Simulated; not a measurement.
Cell and atoms are relaxed with the symmetry kept. Start:

Space group Fm-3m (No. 225). a = 4.783 Å, b = 4.783 Å, c = 4.783 Å, α = 90.00°, β = 90.00°, γ = 90.00°
| atom | site | symmetry | x | y | z |
| --- | --- | --- | --- | --- | --- |
| Sc | 4a | m-3m | 0.0000 | 0.0000 | 0.0000 |
| H | 8c | -43m | 0.2500 | 0.7500 | 0.7500 |

All numbers below come from DFT PBE, scalar-relativistic, plane waves, PAW.

Settings: cutoff 420 eV, Γ-centred mesh 16×16×16 on the computed 3-atom cell, Gaussian smearing of 0.10 eV; no spin polarisation.

**Question.** What does it relax to?

**Answer.** The volume drops by 0.04 Å³/atom to 9.08 Å³/atom, and the energy changes by under 0.1 meV/atom. Final structure:
```xyz
3
Lattice="0.0000 2.3878 2.3878 2.3878 0.0000 2.3878 2.3878 2.3878 0.0000" Properties=species:S:1:pos:R:3 pbc="T T T"
Sc    0.0000    0.0000    0.0000
H     1.1939    1.1939    1.1939
H     3.5817    3.5817    3.5817
```

Run time: a run of the PBE cell relaxation behind this (3 atoms in its input) took 2 s of wall time on 4 threads of Intel Xeon 6975P-C (Granite Rapids), with a peak memory of 0.42 GiB. The host was shared, and the program was a development build.
